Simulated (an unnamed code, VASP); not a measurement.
This is a calculation of BeTe for the unnamed code.

input.yaml

```yaml
crystal:
  lattice:
    - [0.0, 2.77, 2.77]
    - [2.77, 0.0, 2.77]
    - [2.77, 2.77, 0.0]
  atoms:
    - { symbol: Te, position: [0.75, 0.75, 0.75] }
    - { symbol: Be, position: [0.0, 0.0, 0.0] }
hamiltonian:
  xc: b3lyp
  pseudopotentials: { kind: paw }
kpoints:
  mp_grid: { grid: [4, 4, 4] }
scf:
  occupations: { method: fermi_dirac, width: 0.05 }
output:
  forces: true
  stress: true
  eigenvalues: true
relax:
  f_tol: 0.01
  max_steps: 40
  cell: { stress_tol: 0.05 }
```

Potentials or basis: unnamed-code PAW.

Command:

```sh
$ dft run input.yaml --threads 2 --pin off --max-ram 5632MiB --backend cpu --events-out ev --progress --plain --runs-dir out
```

Q: Translate it to VASP 6.6.1. Potentials there: VASP PAW PBE potentials, release 64 (Te, Be).

A: As run (the cutoff follows the program's own potentials):

POSCAR

```
BeTe
1.0
    0.0000000000      2.7700000000      2.7700000000
    2.7700000000      0.0000000000      2.7700000000
    2.7700000000      2.7700000000      0.0000000000
Te Be
1 1
Direct
    0.7500000000      0.7500000000      0.7500000000
    0.0000000000      0.0000000000      0.0000000000
```

The input INCAR.step1:

```
  PREC = Accurate
  ENCUT = 600
  EDIFF = 1E-5
  ISMEAR = -1
  SIGMA = 0.05
  LREAL = False
  LASPH = True
  NELM = 100
  ALGO = Normal
  LWAVE = True
  LCHARG = False
  GGA = PE
```

File INCAR.step2:

```
  PREC = Accurate
  ENCUT = 600
  EDIFF = 1E-6
  ISMEAR = -1
  SIGMA = 0.05
  LREAL = False
  LASPH = True
  NELM = 100
  ALGO = Normal
  ISIF = 3
  LWAVE = False
  LCHARG = False
  GGA = B3
  LHFCALC = True
  AEXX = 0.2
  AGGAX = 0.72
  AGGAC = 0.81
  ALDAC = 0.19
  PRECFOCK = Fast
  HFRCUT = -1
  IBRION = 2
  NSW = 60
  EDIFFG = -0.005
  ISTART = 1
```

KPOINTS

```
regular mesh
0
Gamma
  4 4 4
```

Potentials or basis: VASP PAW PBE potentials, release 64 (Te, Be).

Run with:

```console
$ cat potpaw_PBE.64/Te/POTCAR potpaw_PBE.64/Be/POTCAR > POTCAR
$ cp INCAR.step1 INCAR
$ mpirun -np 1 vasp_std > vasp.out
$ cp INCAR.step2 INCAR
$ mpirun -np 1 vasp_std > vasp.out
```

Both were run:

|  | VASP | unnamed code | unnamed code less VASP |
| --- | --- | --- | --- |
| gap on the k mesh at the Fermi level, each at its own relaxed structure (eV) | 3.41 | 3.43 | +0.021 |
| relaxed volume (Å³/atom) | 23.32 | 23.33 | +0.009 |
| relaxed cell length with the largest relative difference (Å) | 4.040 | 4.041 | +0.0005 |
| energy change over the relaxation (meV/atom) | -37 | -37 | +0.1 |

The two sets of potentials don't hold the same shells in valence.

Caveats: the k mesh is coarse (spacing up to 0.49 Å⁻¹), so the values aren't converged, least of all with exact exchange; spin-orbit coupling is left out, which moves the levels of the heavy elements; the PAW data sets were made with another functional, which shifts forces and pressure a little (VASP); the plane-wave basis is chosen anew once the cell has moved, so the energies of steps on either side of that aren't comparable (unnamed code); the PAW data sets come from PBE, with cores solved anew for the run's functional, which leaves a small shift of forces and pressure (unnamed code). Zero-point motion and thermal expansion aren't in these numbers. A k mesh can miss the band edges.

How long it took:

- unnamed code: 41 s of wall time on 2 threads of an Intel Xeon at 2.7 GHz, started by `dft run input.yaml --threads 2 --pin off --max-ram 5632MiB --backend cpu --events-out ev --progress --plain --runs-dir out`.

Each time is that of a single run on a host shared with other jobs, which can slow it. The unnamed code's time covers its whole relaxation, of 5 steps. The unnamed code was a development build.
